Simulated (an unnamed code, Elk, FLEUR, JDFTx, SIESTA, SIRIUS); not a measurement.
# SiRu: programs and potentials compared

```
Ru Si
1.0
     2.91612    0.00000    0.00000
     0.00000    2.91612    0.00000
     0.00000    0.00000    2.91612
Ru Si
1 1
Direct
  0.00000 0.00000 0.00000
  0.50000 0.50000 0.50000
```

The cell comes from a database or a generator and needn't be the stable form of this composition.

Alike in all runs: task equation of state; functional PBEsol; k mesh 9 × 9 × 9; occupations fermi-dirac, width 0.05 eV; no spin polarisation; no spin-orbit coupling.

```csv
program and potentials,plane-wave cutoff (eV),notes,equilibrium volume (Å³/atom),bulk modulus (GPa)
"Elk, all-electron APW+lo, large basis",-,-,12.34,278.6
"FLEUR, all-electron, FLAPW",-,-,12.34,278.6
"unnamed code, all-electron LAPW, scalar-relativistic",-,-,?,?
"SIESTA, files PseudoDojo sr-pbesol-0.4.1-standard, DZP (energy shift 0.003 Ry; two zetas on semicore shells)",-,atomic basis,12.46,270.9
"JDFTx, PseudoDojo-SR-PBEsol-0.4.1-standard with smoothed tails",1143,-,12.34,278.3
"SIRIUS, PseudoDojo 0.4.1 PBEsol standard (scalar relativistic)",1152,-,12.34,278.3
```

**Question.** Estimate from the other rows what the run with the unnamed code, all-electron LAPW, scalar-relativistic gave.

**Answer.** Equilibrium volume 12.33 Å³/atom; bulk modulus 278.5 GPa. The other rows, which needn't bracket it: equilibrium volume 12.34 to 12.46; bulk modulus 270.9 to 278.6.

Time and hardware: PBEsol equation of state in the unnamed code, 27 s on one thread. Time covers all that its run computed. The hosts were shared with other jobs. The unnamed code was a development build.
